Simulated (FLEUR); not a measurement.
## NiI2 under changes of volume

One of the cells (28.618 Å³/atom); the others are scaled copies at fixed shape and fractional positions:

```
I Ni
1.0
     1.94600    1.12352    6.54467
    -1.94600    1.12352    6.54467
     0.00000   -2.24705    6.54467
I Ni
2 1
Cartesian
  0.0000 0.0000 14.7255
  0.0000 0.0000 4.9085
  0.0000 0.0000 0.0000
```

```yaml
Program: FLEUR MaX-R8.1 (later development tree)
Functional: PBEsol
Potentials_or_basis: all-electron
Basis: FLAPW
Kmax: 4.28 1/bohr
k_mesh: 8 × 8 × 8
Occupations: fermi-dirac, width 0.05 eV
Spin: collinear spin, ferromagnetic start
Starting_moments: "[0.0, 0.0, 1.001] μB"
```

| volume (Å³/atom) | energy over the lowest point (meV/atom) | moment (μB per cell) |
| --- | --- | --- |
| 26.901 | 0.00 | 1.80 |
| 27.473 | ? | ? |
| 28.046 | 14.12 | 1.89 |
| 28.618 | 25.07 | 1.91 |
| 29.191 | 38.24 | 1.93 |
| 29.763 | 53.41 | 1.95 |
| 30.335 | 70.34 | 1.96 |

Question: What does the run at 27.473 Å³/atom give?

Answer: Energy over the lowest point 5.66 meV/atom; moment 1.85 μB per cell.

Worked out: A Birch-Murnaghan fit of order 3 (a polynomial in V^(-2/3)) to the other rows has its minimum at 26.19 Å³/atom, just outside them, with B0 = V·E''(V) = 46 GPa and B' = 4.1 at fixed shape and positions, which overstates the stiffness. It gives 5.66 meV/atom at 27.473 Å³/atom, against the run's 5.66. A parabola through the other rows of the moment, of slope 0.0704 μB per Å³/atom there, gives 1.85 μB, against the run's 1.85.

Energies are extrapolated to zero smearing.

Timing: 7 timed runs behind this (PBEsol equation of state; inputs of 3 atoms) needed 6 to 7.9 min of wall time each (median 6.5 min), on 4 MPI ranks of Arm Neoverse V1. Launch command: `inpgen -f crystal.txt -profile fastHighL; mpirun -n 4 fleur_MPI -pe_per_kpt 1`. The hosts were shared with other jobs, which can slow a run.
